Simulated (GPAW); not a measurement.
Mo2C:

```
Mo C
1.0
     3.05605    0.00000    0.00000
    -1.52802    2.64662    0.00000
     0.00000    0.00000    4.63896
Mo C
2 1
Direct
  0.66667 0.33333 0.75023
  0.33333 0.66667 0.24977
  0.00000 0.00000 0.50000
```

The cell comes from a database or a generator and needn't be the stable form of this composition.

Base run:

* Program: GPAW 26.7.0
* Functional: PBEsol
* Potentials or basis: PAW data sets generated in the run's folder for this functional
* Cutoff: 800 eV
* Basis: pw
* k mesh: 7 × 7 × 4
* Occupations: fermi-dirac, width 0.05 eV
* Spin: no spin polarisation
* Hubbard terms: Mo d U = 6 eV

Its results: pressure -0.1 GPa; largest force 0.086 eV/Å.

**Question.** The run is repeated on the same cell with these changes: hubbard terms from Mo d U = 6 eV to Mo d U = 1 eV. What comes out?

**Answer.** Pressure -6.0 GPa; largest force 0.055 eV/Å.

Caveats: U without spin polarisation on a metal has little footing; the U is typed as a test and isn't derived for this compound.

Of two timed runs behind this (PBEsol+U band structure; inputs of 3 atoms), the shorter took 62 s of wall time and the longer 78 s, on one thread of Arm Neoverse V1. The hosts were shared, so the times are rough.
